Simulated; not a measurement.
# A sheet of WTe$_{2}$ under strain

A free-standing layer, 6 atoms in a cell of 3.452 × 6.264 Å at 90° (P2_1/m), 4.20 Å between its outer nuclei. The program: PBE+D3(BJ), PAW, 420 eV, 10×6×1 mesh. It is strained by x per cent equally along both axes, atoms relaxed; y is the tensile stress along x per length. The small cell can't ripple, as a free sheet would under compression.

```
x (%) y (N/m)
 -4.0    -5.50
 -2.0    -2.55
  0.0     0.00
  2.0     2.12
  4.0     3.86
  7.0        ?
```

**Question.** Fit y = c1 x + c2 x² to the other rows, give the stiffness, and predict the missing row.

**Answer.** Least squares on the rows shown. y = 1.169 x − 0.05140 x². The stiffness C11 + C12 is 100 c1 = 117 N/m, and the parabola would peak at x = 11 %, far outside the rows, so that is no strength. At x = 7.0 the fit asked for gives 5.66 N/m. The run gave 5.71 N/m, so the fit is 0.05 N/m too low, a small miss on the scale of the series. The form still works here, 38 % of the fitted range beyond its end.

Spin–orbit coupling is left out, which can shift energies with elements as heavy as these.

Wall time of the runs with 6 atoms in the input, where recorded: PBE+D3(BJ) relaxation (5 runs), 62 to 88 s each on 4 threads of Intel Xeon 6975P-C (Granite Rapids); PBE+D3(BJ) cell relaxation, 2.1 min on 4 threads of Intel Xeon Platinum 8488C (Sapphire Rapids). Each time covers all that its run computed. The hosts were shared, and the program was a development build.
